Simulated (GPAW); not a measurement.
NbB2:

```
Nb B
1.0
     3.08600    0.00000    0.00000
    -1.54300    2.67255    0.00000
     0.00000    0.00000    3.30600
Nb B
1 2
Direct
  0.00000 0.00000 0.00000
  0.66667 0.33333 0.50000
  0.33333 0.66667 0.50000
```

```yaml
Program: GPAW 26.7.0
Task: relaxation of cell and atoms
Functional: LDA
Potentials_or_basis: the program's PAW data sets (release 1.2.1) made for this functional
Cutoff: 800 eV
Basis: pw
k_mesh: 10 × 10 × 8
Occupations: fermi-dirac, width 0.05 eV
Spin: no spin polarisation
```

At the start: pressure -6.7 GPa; volume 9.09 Å³/atom.

Q: How do energy, volume and symmetry change on relaxing?

A: Over 6 steps the energy falls by 4.2 meV/atom and the volume is 8.89 Å³/atom (-2.2 %); space group P6/mmm (No. 191, to 0.05 Å).

The path:
```
step  energy change (eV)  largest force (eV/Å)  pressure (GPa)  volume (Å³)
   1              0.0000                0.0000           -6.67        27.27
   2             -0.0053                0.0000           -5.10        27.12
   3             -0.0122                0.0000            0.19        26.65
   4             -0.0123                0.0000            0.08        26.66
   5             -0.0127                0.0000           -0.24        26.68
   6             -0.0127                0.0000           -0.10        26.67
```

Final structure:
```yaml
crystal:
  lattice:
    - [3.07010, 0.00000, 0.00000]
    - [-1.53505, 2.65878, 0.00000]
    - [0.00000, 0.00000, 3.26709]
  atoms:
    - { symbol: Nb, position: [0.00000, 0.00000, 0.00000] }
    - { symbol: B, position: [0.66667, 0.33333, 0.50000] }
    - { symbol: B, position: [0.33333, 0.66667, 0.50000] }
```

Caveat: the real-space grid changes only in steps as the cell moves.

Time and hardware: the LDA cell relaxation behind this (3 atoms in its input) took 3.1 min (wall time) on one thread of Arm Neoverse V1. The host was shared with other jobs, which can slow a run.
